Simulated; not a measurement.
Runs of the program on Sn2Ir. The structure is cubic, space group Fm-3m (No. 225). The conventional cell has a = 6.338 Å, b = 6.338 Å, c = 6.338 Å, α = 90.00°, β = 90.00°, γ = 90.00°. Ir (site symmetry m-3m) is surrounded by 8 Sn at 2.74 Å. Around Sn (site symmetry -43m) lie 4 Ir at 2.74 Å.

```tsv
task	level	cell	k mesh	cutoff (eV)	smearing	points for each segment of the path	mesh quality	gap on the mesh (eV)	pressure (GPa)	relaxed volume (Å³/atom)
band structure	PBE	as given	7 × 7 × 7	420	fermi-dirac 0.05 eV	14	not flagged	none	5.3	-
single point	PBE	as given	7 × 7 × 7	420	gaussian 0.011 eV	-	not flagged	none	5.2	-
band structure	r2SCAN	as given	4 × 4 × 4	500	fermi-dirac 0.05 eV	14	coarse	none	0.5	-
relaxation of cell and atoms	r2SCAN+D3(BJ)	relaxed	7 × 7 × 7	500	fermi-dirac 0.05 eV	-	not flagged	none	0.0	21.18
band structure	LDA	as given	4 × 4 × 4	420	fermi-dirac 0.05 eV	14	coarse	none	(c)	-
relaxation of cell and atoms	r2SCAN	relaxed	7 × 7 × 7	500	fermi-dirac 0.05 eV	-	not flagged	none	0.0	21.46
relaxation of cell and atoms	PBE	relaxed	7 × 7 × 7	420	fermi-dirac 0.05 eV	-	not flagged	none	0.0	22.17
relaxation of cell and atoms	r2SCAN+rVV10	relaxed	7 × 7 × 7	500	fermi-dirac 0.05 eV	-	not flagged	none	0.0	(b)
relaxation of cell and atoms	r2SCAN+D4	relaxed	7 × 7 × 7	500	fermi-dirac 0.05 eV	-	not flagged	none	0.0	21.26
band structure	PBEsol	as given	4 × 4 × 4	420	fermi-dirac 0.05 eV	14	coarse	none	(a)	-
relaxation of cell and atoms	r2SCAN+D3(BJ)-ATM	relaxed	7 × 7 × 7	500	fermi-dirac 0.05 eV	-	not flagged	none	0.0	21.26
```

Alike in all rows: potentials or basis built-in PAW; no spin polarisation.

Question: Estimate the missing entries.

Answer: (a) -0.7; (b) 21.23; (c) -3.0.

Caveats: some runs use coarse meshes; the PAW data sets come from PBE, with cores solved anew for the run's functional, which leaves a small shift of forces and pressure (some runs); the plane-wave basis is chosen anew once the cell has moved, so the energies of steps on either side of that aren't comparable (some runs); spin-orbit coupling is left out, which moves the levels of the heavy elements (some runs); pairwise dispersion overbinds metals, which lowers pressure and volume (some runs); the dispersion damping was fitted for another functional or another form of the correction (some runs).

A k mesh can miss the band edges, and the runs leave out spin-orbit coupling on Ir, Sn.

A gap of «none» marks a metal or a gap under the smearing width.

Time and hardware: 11 timed runs behind this (inputs of 3 atoms) needed 1.8 to 22 s of wall time each (median 8.5 s), on 1 to 2 threads of Arm Neoverse V1 or Intel Xeon at 2.3 GHz. Of these: PBE single point, 1.8 s on one thread; PBE band structure, 5.6 s on one thread; LDA band structure, 5.9 s on 2 threads; r2SCAN band structure, 8.5 s on 2 threads; r2SCAN+D3(BJ) cell relaxation, 14 s on 2 threads; r2SCAN cell relaxation, 19 s on 2 threads. Launch command of the longest: `dft run input.yaml --threads 2 --pin off --max-ram 5632MiB --backend cpu --events-out ev --progress --plain --runs-dir out`. Each time covers all that its run computed. The hosts were shared with other jobs. The program was a development build.
